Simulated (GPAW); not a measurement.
# AlAs (F-43m) in GPAW: single point with LDA

Aim: the single point of AlAs with LDA.

Program: GPAW 26.7.0. These are calculated values, not measurements. Logs are shortened: lines on timing, memory, paths and dates and some standing lists are left out, and cuts for length are marked. The log counts tension as positive stress, the text compression.

## Step 1: Starting point

It takes space group F-43m (No. 216, cubic). Conventional cell: a = 5.661 Å, b = 5.661 Å, c = 5.661 Å, α = 90.00°, β = 90.00°, γ = 90.00°. As (site symmetry -43m) has 4 Al at 2.45 Å as nearest neighbours. Al (site symmetry -43m) is surrounded by 4 As at 2.45 Å.

## Step 2: Single point, LDA

run.py reads:

```python
import spglib
from ase import Atoms
from ase.dft.bandgap import bandgap
from ase.io import read, write
from ase.units import GPa
from gpaw import GPAW, PW

atoms = read('AlAs.cif')
cell, positions, numbers = spglib.find_primitive(
    (atoms.cell[:], atoms.get_scaled_positions(), atoms.numbers), symprec=1e-4)
atoms = Atoms(numbers, cell=cell, scaled_positions=positions, pbc=True)

calc = GPAW(mode=PW(500),
            xc='LDA',
            kpts={'size': (7, 7, 7), 'gamma': True},
            occupations={'name': 'fermi-dirac', 'width': 0.05},
            nbands=11,
            convergence={'density': 1e-05, 'energy': 1e-05},
            maxiter=80,
            txt='gpaw.txt')
atoms.calc = calc
energy = atoms.get_potential_energy()
forces = atoms.get_forces()
stress = atoms.get_stress()
calc.write('gs.gpw')
write('result.traj', atoms)
print(f'Energy: {energy:.6f} eV')
print('Forces (eV/A):')
print(forces.round(4))
print('Stress (GPa):', (stress / GPa).round(3))
print('Fermi level:', round(calc.get_fermi_level(), 4), 'eV')
print(f'Gap: {bandgap(calc)[0]:.4f} eV, direct: {bandgap(calc, direct=True)[0]:.4f} eV')
```

AlAs.cif reads:

```cif
data_AlAs
_cell_length_a 5.66080000
_cell_length_b 5.66080000
_cell_length_c 5.66080000
_cell_angle_alpha 90.00000000
_cell_angle_beta 90.00000000
_cell_angle_gamma 90.00000000
_space_group_name_H-M_alt 'F-43m'
_space_group_name_Hall 'F -4 2 3'
_space_group_IT_number 216
loop_
_space_group_symop_operation_xyz
'x,y,z'
'y,-x,-z'
'-x,-y,z'
'-y,x,-z'
'x,-y,-z'
'y,x,z'
'-x,y,-z'
'-y,-x,z'
'z,x,y'
'-z,y,-x'
'z,-x,-y'
'-z,-y,x'
'-z,x,-y'
'z,y,x'
'-z,-x,y'
'z,-y,-x'
'y,z,x'
'-x,-z,y'
'-y,z,-x'
'x,-z,-y'
'-y,-z,x'
'x,z,y'
'y,-z,-x'
'-x,z,-y'
'x,y+1/2,z+1/2'
'y,-x+1/2,-z+1/2'
'-x,-y+1/2,z+1/2'
'-y,x+1/2,-z+1/2'
'x,-y+1/2,-z+1/2'
'y,x+1/2,z+1/2'
'-x,y+1/2,-z+1/2'
'-y,-x+1/2,z+1/2'
'z,x+1/2,y+1/2'
'-z,y+1/2,-x+1/2'
'z,-x+1/2,-y+1/2'
'-z,-y+1/2,x+1/2'
'-z,x+1/2,-y+1/2'
'z,y+1/2,x+1/2'
'-z,-x+1/2,y+1/2'
'z,-y+1/2,-x+1/2'
'y,z+1/2,x+1/2'
'-x,-z+1/2,y+1/2'
'-y,z+1/2,-x+1/2'
'x,-z+1/2,-y+1/2'
'-y,-z+1/2,x+1/2'
'x,z+1/2,y+1/2'
'y,-z+1/2,-x+1/2'
'-x,z+1/2,-y+1/2'
'x+1/2,y,z+1/2'
'y+1/2,-x,-z+1/2'
'-x+1/2,-y,z+1/2'
'-y+1/2,x,-z+1/2'
'x+1/2,-y,-z+1/2'
'y+1/2,x,z+1/2'
'-x+1/2,y,-z+1/2'
'-y+1/2,-x,z+1/2'
'z+1/2,x,y+1/2'
'-z+1/2,y,-x+1/2'
'z+1/2,-x,-y+1/2'
'-z+1/2,-y,x+1/2'
'-z+1/2,x,-y+1/2'
'z+1/2,y,x+1/2'
'-z+1/2,-x,y+1/2'
'z+1/2,-y,-x+1/2'
'y+1/2,z,x+1/2'
'-x+1/2,-z,y+1/2'
'-y+1/2,z,-x+1/2'
'x+1/2,-z,-y+1/2'
'-y+1/2,-z,x+1/2'
'x+1/2,z,y+1/2'
'y+1/2,-z,-x+1/2'
'-x+1/2,z,-y+1/2'
'x+1/2,y+1/2,z'
'y+1/2,-x+1/2,-z'
'-x+1/2,-y+1/2,z'
'-y+1/2,x+1/2,-z'
'x+1/2,-y+1/2,-z'
'y+1/2,x+1/2,z'
'-x+1/2,y+1/2,-z'
'-y+1/2,-x+1/2,z'
'z+1/2,x+1/2,y'
'-z+1/2,y+1/2,-x'
'z+1/2,-x+1/2,-y'
'-z+1/2,-y+1/2,x'
'-z+1/2,x+1/2,-y'
'z+1/2,y+1/2,x'
'-z+1/2,-x+1/2,y'
'z+1/2,-y+1/2,-x'
'y+1/2,z+1/2,x'
'-x+1/2,-z+1/2,y'
'-y+1/2,z+1/2,-x'
'x+1/2,-z+1/2,-y'
'-y+1/2,-z+1/2,x'
'x+1/2,z+1/2,y'
'y+1/2,-z+1/2,-x'
'-x+1/2,z+1/2,-y'
loop_
_atom_site_label
_atom_site_type_symbol
_atom_site_symmetry_multiplicity
_atom_site_Wyckoff_symbol
_atom_site_fract_x
_atom_site_fract_y
_atom_site_fract_z
_atom_site_occupancy
As1 As 4 c 0.2500000000 0.2500000000 0.2500000000 1
Al1 Al 4 a 0.0000000000 0.0000000000 0.0000000000 1
```

Potentials or basis: the program's PAW data sets (release 1.2.1) made for this functional, pw.

Command:

```
OMP_NUM_THREADS=1 python run.py
```

gpaw.txt:

```text
__  _  _
 | _ |_)|_||  |
 |__||  | ||/\| - 26.7.0

Input parameters:
  mode=PW(ecut=500.0),
  convergence={'density': 1e-05, 'energy': 1e-05},
  kpts=MonkhorstPack(size=(7, 7, 7), gamma=True),
  maxiter=80,
  nbands=11,
  occupations=Occupations(name='fermi-dirac', width=0.05),
  xc=XC(name='LDA')

Diagonalizing LCAO Hamiltonian
Converting LCAO to pw mode

           As

       Al

Atoms  # Å, Bohr magnetons
|   | symbol |        x |        y |        z |    initial magnetic moments |
|---|--------|----------|----------|----------|-----------------------------|
| 0 |     As | 1.415200 | 1.415200 | 1.415200 | ( 0.0000,  0.0000,  0.0000) |
| 1 |     Al | 0.000000 | 0.000000 | 0.000000 | ( 0.0000,  0.0000,  0.0000) |

Unit cell  # Å
| periodic |        x |        y |        z |  lengths |    angles |
|----------|----------|----------|----------|----------|-----------|
|      yes | 0.000000 | 2.830400 | 2.830400 | 4.002790 | 60.000000 |
|      yes | 2.830400 | 0.000000 | 2.830400 | 4.002790 | 60.000000 |
|      yes | 2.830400 | 2.830400 | 0.000000 | 4.002790 | 60.000000 |

Number of symmetries: 24
Symmetry operations  # r_c * U_cc + t_c -> r_c
|    | kind |            matrix            |
|----|------|------------------------------|
|  0 |  E   |  1, 0, 0,  0, 1, 0,  0, 0, 1 |
|  1 |  σ   |  1, 0, 0,  0, 0, 1,  0, 1, 0 |
|  2 |  σ   |  1, 0,-1,  0, 1,-1,  0, 0,-1 |
|  3 |  C3  |  1, 0,-1,  0, 0,-1,  0, 1,-1 |
|  4 |  C3  |  1,-1, 0,  0,-1, 1,  0,-1, 0 |
|  5 |  σ   |  1,-1, 0,  0,-1, 0,  0,-1, 1 |
|  6 |  σ   |  0, 1, 0,  1, 0, 0,  0, 0, 1 |
|  7 |  C3  |  0, 1, 0,  0, 0, 1,  1, 0, 0 |
|  8 |  C2  |  0, 1,-1,  1, 0,-1,  0, 0,-1 |
|  9 |  S4  |  0, 1,-1,  0, 0,-1,  1, 0,-1 |
| 10 |  C3  |  0, 0, 1,  1, 0, 0,  0, 1, 0 |
| 11 |  σ   |  0, 0, 1,  0, 1, 0,  1, 0, 0 |
| 12 |  S4  |  0, 0,-1,  1, 0,-1,  0, 1,-1 |
| 13 |  C3  |  0, 0,-1,  0, 1,-1,  1, 0,-1 |
| 14 |  S4  |  0,-1, 1,  1,-1, 0,  0,-1, 0 |
| 15 |  C2  |  0,-1, 1,  0,-1, 0,  1,-1, 0 |
| 16 |  C3  |  0,-1, 0,  1,-1, 0,  0,-1, 1 |
| 17 |  S4  |  0,-1, 0,  0,-1, 1,  1,-1, 0 |
| 18 |  S4  | -1, 1, 0, -1, 0, 1, -1, 0, 0 |
| 19 |  C3  | -1, 1, 0, -1, 0, 0, -1, 0, 1 |
| 20 |  C3  | -1, 0, 1, -1, 1, 0, -1, 0, 0 |
| 21 |  S4  | -1, 0, 1, -1, 0, 0, -1, 1, 0 |
| 22 |  σ   | -1, 0, 0, -1, 1, 0, -1, 0, 1 |
| 23 |  C2  | -1, 0, 0, -1, 0, 1, -1, 1, 0 |

BZ-sampling:
  Number of BZ points: 343
  Number of IBZ points: 20

  Monkhorst-Pack size: [7, 7, 7]
  Monkhorst-Pack shift: [0, 0, 0]

K-points  # in reciprocal-cell coordinates
|     |                                coordinates |     weight |
|-----|--------------------------------------------|------------|
|   0 | (  0.00000000,   0.00000000,   0.00000000) | 0.00291545 |
|   1 | (  0.14285714,   0.14285714,   0.00000000) | 0.01749271 |
|   2 | (  0.14285714,   0.14285714,   0.14285714) | 0.02332362 |
|   3 | (  0.28571429,   0.14285714,   0.14285714) | 0.03498542 |
|   4 | (  0.28571429,   0.28571429,   0.00000000) | 0.01749271 |
|   5 | (  0.28571429,   0.28571429,   0.14285714) | 0.06997085 |
|   6 | (  0.28571429,   0.28571429,   0.28571429) | 0.02332362 |
|   7 | (  0.42857143,  -0.28571429,  -0.28571429) | 0.03498542 |
|   8 | (  0.42857143,   0.28571429,  -0.42857143) | 0.13994169 |
|   9 | (  0.42857143,   0.28571429,  -0.28571429) | 0.06997085 |
| ... |                                            |            |
|  19 | (  0.42857143,   0.42857143,   0.42857143) | 0.02332362 |

Plane wave coefficients: 1173
Cutoff: 500.0 eV

Spin-components: 1 (collinear spins)
Bands:           11
Projectors:      10
Spin-degeneracy: 2
Datatype:        complex128

Density:
  Valence electrons: 8.0
  Components: 1
  Grid points: [21 21 21]
  Charge: 0.0  # |e|

Potential:
  Grid points: [21 21 21]

species:
  As:
    name:    Arsenic
    Z:       33.0
    valence: 5
    core:    28
    charge:  0.0  # [|e|]
    compensation charges:
      type: gauss
      rc: 0.33  # [Å]
      lmax: 2
    cutoffs:
      filter: 1.87  # [Å]
      core: 2.96  # [Å]
    projectors
    | kind |    occ | energy [eV] | rcut [Å] |
    |------|--------|-------------|----------|
    |   4s |  2.000 |     -14.691 |    1.058 |
    |   4p |  3.000 |      -5.342 |    1.058 |
    |    s |        |      12.520 |    1.058 |
    |    p |        |      21.869 |    1.058 |
    |    d |        |       0.000 |    1.058 |

    Using partial waves for As as LCAO basis

  Al:
    name:    Aluminium
    Z:       13.0
    valence: 3
    core:    10
    charge:  0.0  # [|e|]
    compensation charges:
      type: gauss
      rc: 0.34  # [Å]
      lmax: 2
    cutoffs:
      filter: 1.91  # [Å]
      core: 2.36  # [Å]
    projectors
    | kind |    occ | energy [eV] | rcut [Å] |
    |------|--------|-------------|----------|
    |   3s |  2.000 |      -7.830 |    1.085 |
    |   3p |  1.000 |      -2.783 |    1.085 |
    |    s |        |      19.382 |    1.085 |
    |    p |        |      24.428 |    1.085 |
    |    d |        |       0.000 |    1.085 |

    Using partial waves for Al as LCAO basis

Reference energy: -67998.329131  # eV

eigensolver:
  PPCG
  Converge bands: occupied
  niter=2

density mixing:
  MSR1-Mixer
  Pratt-step length: 0.05
  Maximum mixing coefficient: 0.75
  Old densities: 10
  SVD Regularization: 0.005
  Good broyden scale: 1.0
  Trust region scale: 1.0
  Backstep threshold: 4.0
  History deletion threshold: 6.0
  Fourier metric: weight=20.0, sigma=0.015

occupation numbers:
  Fermi-Dirac:
    width: 0.0500  # eV

poisson solver:
  ecut: 4000.0  # eV

xc functional:
  name: None

convergence criteria:
- Maximum integral of absolute [dens]ity change: 1e-05 electrons / valence electron
- Maximum [total energy] change in last 3 cyles: 1e-05 eV / valence electron
- Maximum integral of absolute [eigenst]ate change: 4e-08 eV^2 / valence electron
maximum number of iterations: 80

SCF iterations
|iter     | |      energy | eigst |  dens |
|---------|-|-------------|-------|-------|
|iter:   1| |  -10.710861 | -0.42 |       |
|iter:   2| |  -10.676254 | -2.66 | -0.82 |
|iter:   3| |  -10.503582 | -2.09 | -0.85 |
|iter:   4| |  -10.500586 | -3.64 | -1.49 |
|iter:   5| |  -10.500360 | -4.71 | -2.05 |
|iter:   6| |  -10.500351 | -6.08 | -2.84 |
|iter:   7| |  -10.500352c| -7.65c| -3.74 |
|iter:   8| |  -10.500352c| -7.69c| -4.16 |
|iter:   9| |  -10.500352c| -9.05c| -5.48c|

Converged in 9 steps
Energy contributions relative to reference atoms: (reference = -67998.329131)

Energy contributions:
  Kinetic:          19.569261
  Coulomb:         -17.488560
  Zero:             -0.008244
  External:          0.000000
  Xc:              -12.572808
  Entropy:          -0.000000
  Spinorbit:         0.000000
  ----------------------------
  Free energy:     -10.500352
  Extrapolated:    -10.500352

dipole moment: (-13.072845, -13.072845, -13.072845)  # |e|*Ang

Fermi level: 4.781
Eigenvalues  # (at kpt = [0.000, 0.000, 0.000])
| band index |      eig [eV] | occ [0-2] |
|------------|---------------|-----------|
|          0 |        -7.838 |     2.000 |
|          1 |         4.068 |     2.000 |
|          2 |         4.068 |     2.000 |
|          3 |         4.068 |     2.000 |
|          4 |         5.937 |     0.000 |
|          5 |         8.329 |     0.000 |
|          6 |         8.329 |     0.000 |
|          7 |         8.329 |     0.000 |
|          8 |        12.736 |     0.000 |
|          9 |        13.141 |     0.000 |
|         10 |        13.141 |     0.000 |

Gap: 1.453 eV
Transition (v -> c):
  (s=0, k=0, n=3, [0.00, 0.00, 0.00]) -> (s=0, k=16, n=4, [0.43, 0.43, 0.00])
Direct/indirect transitions are different
Direct gap: 1.869 eV
Transition at: (s=0, k=0, n=3, [0.00, 0.00, 0.00])

Forces  # eV/Ang
|        x |        y |        z |
|----------|----------|----------|
| -0.00000 | -0.00000 | -0.00000 |  # As   0
|  0.00000 | -0.00000 |  0.00000 |  # Al   1

Stress tensor  # eV/Ang^3
|        x |         y |         z |
|----------|-----------|-----------|
| 0.005973 |  0.000000 |  0.000000 |
| 0.000000 |  0.005973 | -0.000000 |
| 0.000000 | -0.000000 |  0.005973 |

# Writing to gs.gpw (mode='')
```

Wall time 6.3 s (1 thread of Arm Neoverse V1, shared host); peak memory 0.14 GiB.

Results:

```yaml
Free_energy: -10.5004 eV
Pressure: -1.0 GPa
Band_gap_on_the_k_mesh: 1.45 eV, indirect (least direct gap 1.87 eV)
```

Caveat: the cutoff is short for stress and forces, so pressures can be off by a GPa or more; an odd mesh through Γ misses points on the zone boundary, where band edges often lie.
